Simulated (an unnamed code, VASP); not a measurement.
# ZnO (P6_3mc): VASP beside the unnamed code, part 2 of 2

One calculation is typed for both programs; each brings its own data sets. How far apart do they land? Of the first pair: The structure shown is the end of the unnamed-code relaxation below.

VASP 6.6.1 and the unnamed code.

So far. Step 4 (Comparison): The largest component of a force difference here is 9 meV/Å. A gap on the mesh is an upper bound, since the band edges may lie between its points.

## (5) VASP: single point, LDA, pair 2

Level of this step: LDA; plane waves and PAW (Zn, O) (VASP).

A single point takes one fixed geometry, so differences don't come from the geometry; what else differs is listed under the comparison.

The input, INCAR:

```
SYSTEM = ZnO
PREC = Accurate
ENCUT = 520
EDIFF = 1E-06
NELM = 120
ISMEAR = 0
SIGMA = 0.01
LREAL = Auto
ALGO = Normal
GGA = PW92
NBANDS = 192
LORBIT = 11
LWAVE = .FALSE.
LCHARG = .FALSE.
ISIF = 2
ISYM = 2
LASPH = .TRUE.
GGA_COMPAT = .FALSE.
EFERMI = MIDGAP
KPAR = 4
```

The input, POSCAR:

```
ZnO
1.0
    9.5603125900      0.0000000000      0.0000000000
   -4.7801562900      8.2794735700      0.0000000000
    0.0000000000      0.0000000000      5.1536010650
Zn O
18 18
Direct
    0.1111111111      0.2222222222      0.5003435070
    0.2222222222      0.1111111111      0.0003435070
    0.1111111111      0.5555555555      0.5003435070
    0.2222222222      0.4444444444      0.0003435070
    0.1111111111      0.8888888889      0.5003435070
    0.2222222222      0.7777777777      0.0003435070
    0.4444444444      0.2222222222      0.5003435070
    0.5555555555      0.1111111111      0.0003435070
    0.4444444444      0.5555555555      0.5003435070
    0.5555555555      0.4444444444      0.0003435070
    0.4444444444      0.8888888889      0.5003435070
    0.5555555555      0.7777777777      0.0003435070
    0.7777777777      0.2222222222      0.5003435070
    0.8888888889      0.1111111111      0.0003435070
    0.7777777777      0.5555555555      0.5003435070
    0.8888888889      0.4444444444      0.0003435070
    0.7777777777      0.8888888889      0.5003435070
    0.8888888889      0.7777777777      0.0003435070
    0.2222222222      0.1111111111      0.3786664930
    0.1111111111      0.2222222222      0.8786664930
    0.2222222222      0.4444444444      0.3786664930
    0.1111111111      0.5555555555      0.8786664930
    0.2222222222      0.7777777777      0.3786664930
    0.1111111111      0.8888888889      0.8786664930
    0.5555555555      0.1111111111      0.3786664930
    0.4444444444      0.2222222222      0.8786664930
    0.5555555555      0.4444444444      0.3786664930
    0.4444444444      0.5555555555      0.8786664930
    0.5555555555      0.7777777777      0.3786664930
    0.4444444444      0.8888888889      0.8786664930
    0.8888888889      0.1111111111      0.3786664930
    0.7777777777      0.2222222222      0.8786664930
    0.8888888889      0.4444444444      0.3786664930
    0.7777777777      0.5555555555      0.8786664930
    0.8888888889      0.7777777777      0.3786664930
    0.7777777777      0.8888888889      0.8786664930
```

The input, KPOINTS:

```
Points of the shifted mesh
16
Reciprocal
 0.2500000000  0.2500000000  0.1250000000 1
 0.2500000000  0.2500000000  0.3750000000 1
 0.2500000000  0.2500000000  0.6250000000 1
 0.2500000000  0.2500000000  0.8750000000 1
 0.2500000000  0.7500000000  0.1250000000 1
 0.2500000000  0.7500000000  0.3750000000 1
 0.2500000000  0.7500000000  0.6250000000 1
 0.2500000000  0.7500000000  0.8750000000 1
 0.7500000000  0.2500000000  0.1250000000 1
 0.7500000000  0.2500000000  0.3750000000 1
 0.7500000000  0.2500000000  0.6250000000 1
 0.7500000000  0.2500000000  0.8750000000 1
 0.7500000000  0.7500000000  0.1250000000 1
 0.7500000000  0.7500000000  0.3750000000 1
 0.7500000000  0.7500000000  0.6250000000 1
 0.7500000000  0.7500000000  0.8750000000 1
```

The projector-augmented-wave data sets are Zn and O (LDA family, release 64).

Started as:

```console
$ mpirun -np 8 vasp_std
```

Numbers of over 12 decimals in the logs are rounded to 6 here.

The log of the run:

```text
[banner, memory and clock lines left out]
running    8 mpi-ranks, on    1 nodes
[...]
[... a notice as in an earlier step ...]

 [... a notice as in an earlier step ...]

 LDA part: xc-table for (Slater(with rela. corr.)+PW92), standard interpolation
 POSCAR, INCAR and KPOINTS ok, starting setup
[...]
entering main loop
       N       E                     dE             d eps       ncg     rms          rms(c)
DAV:   1     0.465561906564E+04    0.46556E+04   -0.14009E+05  6144   0.251E+03
DAV:   2     0.917307131480E+03   -0.37383E+04   -0.35556E+04  6144   0.697E+02
DAV:   3    -0.900394841715E+02   -0.10073E+04   -0.95990E+03  6368   0.284E+02
DAV:   4    -0.214861393581E+03   -0.12482E+03   -0.12304E+03  6888   0.106E+02
[...]
DAV:  15    -0.190558095730E+03    0.25355E-04   -0.14321E-04  7760   0.547E-02    0.126E-02
DAV:  16    -0.190558094862E+03    0.86817E-06   -0.13124E-05  6984   0.315E-02    0.470E-03
DAV:  17    -0.190558094520E+03    0.34227E-06   -0.18995E-06  4336   0.518E-03
   1 F= -.19055809E+03 E0= -.19055809E+03  d E =0.000000E+00
```

From OUTCAR (step 5):

```text
  Total        2.8084284      2.8084284      2.8014404      0.0000000      0.0000000      0.0000000
  in kB       11.0303256     11.0303256     11.0028796      0.0000000      0.0000000      0.0000000
  external PRESSURE =      11.0211769 kB  Pullay stress =       0.0000000 kB

 POSITION                                       TOTAL-FORCE (eV/Angst)
 -----------------------------------------------------------------------------------
      0.00000      1.83988      2.57857        -0.000000      0.000000      0.006130
      1.59339      0.91994      0.00177        -0.000000      0.000000      0.006130
     -1.59339      4.59971      2.57857        -0.000000      0.000000      0.006130
      0.00000      3.67977      0.00177        -0.000000      0.000000      0.006130
     -3.18677      7.35953      2.57857        -0.000000      0.000000      0.006130
     -1.59339      6.43959      0.00177        -0.000000      0.000000      0.006130
      3.18677      1.83988      2.57857        -0.000000      0.000000      0.006130
      4.78016      0.91994      0.00177        -0.000000      0.000000      0.006130
      1.59339      4.59971      2.57857        -0.000000      0.000000      0.006130
      3.18677      3.67977      0.00177        -0.000000      0.000000      0.006130
      0.00000      7.35953      2.57857        -0.000000      0.000000      0.006130
      1.59339      6.43959      0.00177        -0.000000      0.000000      0.006130
      6.37354      1.83988      2.57857        -0.000000      0.000000      0.006130
      7.96693      0.91994      0.00177        -0.000000      0.000000      0.006130
[...]
-----------------------------------------------------------------------------------
    total drift:                                0.000009      0.000015     -0.146470

  FREE ENERGIE OF THE ION-ELECTRON SYSTEM (eV)
  ---------------------------------------------------
  free  energy   TOTEN  =      -190.5580945196 eV

  energy  without entropy=     -190.5580945196  energy(sigma->0) =     -190.55809452

[... 3 further parts left out ...]
[key lines of the parts left out:]
E-fermi :   2.1280
```

The run ends at a pressure of 1.10 GPa, with forces up to 0.0061 eV/Å.

## (6) the unnamed code: single point, LDA, pair 2

The same cell, functional (in two slightly different forms) and mesh now go to the unnamed code.

The cell is taken from a series of runs on this material, whose earlier steps may have relaxed, scaled, displaced or heated it; both programs get it as it stands.

The input, input.yaml:

```yaml
crystal:
  lattice:
    - [9.56031259, 0.0, 0.0]
    - [-4.78015629, 8.27947357, 0.0]
    - [0.0, 0.0, 5.153601065]
  atoms:
    - { symbol: Zn, position: [0.1111111111111, 0.2222222222222, 0.500343507] }
    - { symbol: Zn, position: [0.2222222222222, 0.1111111111111, 0.000343507] }
    - { symbol: O, position: [0.2222222222222, 0.1111111111111, 0.378666493] }
    - { symbol: O, position: [0.1111111111111, 0.2222222222222, 0.878666493] }
    - { symbol: Zn, position: [0.1111111111111, 0.5555555555556, 0.500343507] }
    - { symbol: Zn, position: [0.2222222222222, 0.4444444444444, 0.000343507] }
    - { symbol: O, position: [0.2222222222222, 0.4444444444444, 0.378666493] }
    - { symbol: O, position: [0.1111111111111, 0.5555555555556, 0.878666493] }
    - { symbol: Zn, position: [0.1111111111111, 0.8888888888889, 0.500343507] }
    - { symbol: Zn, position: [0.2222222222222, 0.7777777777778, 0.000343507] }
    - { symbol: O, position: [0.2222222222222, 0.7777777777778, 0.378666493] }
    - { symbol: O, position: [0.1111111111111, 0.8888888888889, 0.878666493] }
    - { symbol: Zn, position: [0.4444444444444, 0.2222222222222, 0.500343507] }
    - { symbol: Zn, position: [0.5555555555556, 0.1111111111111, 0.000343507] }
    - { symbol: O, position: [0.5555555555556, 0.1111111111111, 0.378666493] }
    - { symbol: O, position: [0.4444444444444, 0.2222222222222, 0.878666493] }
    - { symbol: Zn, position: [0.4444444444444, 0.5555555555556, 0.500343507] }
    - { symbol: Zn, position: [0.5555555555556, 0.4444444444444, 0.000343507] }
    - { symbol: O, position: [0.5555555555556, 0.4444444444444, 0.378666493] }
    - { symbol: O, position: [0.4444444444444, 0.5555555555556, 0.878666493] }
    - { symbol: Zn, position: [0.4444444444444, 0.8888888888889, 0.500343507] }
    - { symbol: Zn, position: [0.5555555555556, 0.7777777777778, 0.000343507] }
    - { symbol: O, position: [0.5555555555556, 0.7777777777778, 0.378666493] }
    - { symbol: O, position: [0.4444444444444, 0.8888888888889, 0.878666493] }
    - { symbol: Zn, position: [0.7777777777778, 0.2222222222222, 0.500343507] }
    - { symbol: Zn, position: [0.8888888888889, 0.1111111111111, 0.000343507] }
    - { symbol: O, position: [0.8888888888889, 0.1111111111111, 0.378666493] }
    - { symbol: O, position: [0.7777777777778, 0.2222222222222, 0.878666493] }
    - { symbol: Zn, position: [0.7777777777778, 0.5555555555556, 0.500343507] }
    - { symbol: Zn, position: [0.8888888888889, 0.4444444444444, 0.000343507] }
    - { symbol: O, position: [0.8888888888889, 0.4444444444444, 0.378666493] }
    - { symbol: O, position: [0.7777777777778, 0.5555555555556, 0.878666493] }
    - { symbol: Zn, position: [0.7777777777778, 0.8888888888889, 0.500343507] }
    - { symbol: Zn, position: [0.8888888888889, 0.7777777777778, 0.000343507] }
    - { symbol: O, position: [0.8888888888889, 0.7777777777778, 0.378666493] }
    - { symbol: O, position: [0.7777777777778, 0.8888888888889, 0.878666493] }
basis:
  ecutwfc: 420.0
  ecutrho_ratio: 4
  xc_grid: 2
  fft_grid_basis: typed
  precision: f64
kpoints:
  mp_grid: { grid: [2, 2, 4], shift: [0.5, 0.5, 0.5] }
  band_path: { path: [VBM, CBM], npoints: 1 }
hamiltonian:
  xc: lda
  pseudopotentials: { kind: paw }
scf:
  max_iter: 120
  self_checks: high
  occupations: { method: fixed }
output:
  forces: true
checkpoint:
  write: "../host.point.run"
  compress: false
  write_wavefunctions: true
  write_every: 100000
```

Started as:

```console
$ dft run input.yaml --threads 4 --pin off --max-ram 7536MiB --backend cpu --events-out ev --progress --plain --runs-dir out
```

The log of the run:

```text
[...]
Crystal: 36 atoms, lattice volume = 407.930 Å³
Basis set: ecut = 420 eV, 7925 PW (Γ), exchange–correlation on 128×128×72 points (8 copies of the dense FFT grid, shifted against one another)
Bands: 198, of which v1, the nominal top of the filled ones, is band 162 counted from 1 (161 counted from 0)
Symmetry: 36 space group operations
k-points: 4 of 16 (time reversal used)
[...]
atom  36  O     -0.00009850     0.00005687     0.00022576
  max |Σ_I F_I| component: 6.58e-5 eV/Å
--- Band table (eV) ---
  k-point 0: bands = [... 158 lower, 7.0986, 7.0986, 7.2370, 7.3210, 9.7502, 10.6031, 10.6031, 12.4727, ... 32 higher]
  k-point 1: bands = [... 158 lower, 6.7939, 6.7939, 6.8572, 7.0558, 10.8823, 11.4910, 11.4910, 12.3420, ... 32 higher]
  k-point 2: bands = [... 158 lower, 6.9509, 7.0675, 7.3577, 7.4470, 9.1667, 10.9126, 11.5601, 11.5601, ... 32 higher]
  k-point 3: bands = [... 158 lower, 6.7556, 6.8579, 7.0883, 7.2052, 10.4897, 11.6910, 11.9543, 12.1556, ... 32 higher]
[key lines of the parts left out:]
SCF converged after 8 iterations
Free energy (F): -68435.463587 eV
```

Elapsed: 15 min, on 4 threads of Arm Neoverse V1, shared host; peak memory 3.6 GiB.

## (7) Differences

Both answers:

```
              quantity  unnamed  VASP  difference
gap on the k mesh (eV)   1.720  1.733      -0.014
```

The largest component of a force difference here is 6 meV/Å. A gap on the mesh is an upper bound, since the band edges may lie between its points.

## (8) Summary of results

| Property | Result |
| --- | --- |
| difference in gap on the k mesh (single point, LDA, pair 1) | -0.019 eV |
| difference in gap on the k mesh (single point, LDA, pair 2) | -0.014 eV |

In words: The difference in gap on the k mesh is -0.019 eV (single point, LDA, pair 1), within the 0.08 eV picked in this series as the mark of a large difference. VASP runs on this material, other cells and data sets included, that failed, so that no pair exists: single point, LDA (timeout). Such differences can come from data sets, numerical settings and the points named under the comparisons, not from the functional's error against experiment.

[Lines on the potential files, build, host, timing and source positions are cut from VASP's logs without a mark.]

[Logs are printed without paths, hosts, clocks, repeated set-up lines and the standing remarks that a program may print on its own settings, such as how far it seeks lower states.]

[Hosts, paths, dates, database ids (printed as entryN), source tags and the programs' standing remarks are cut or masked in the printed files.]

[VASP runs that did not converge can be left out without a line of their own.]
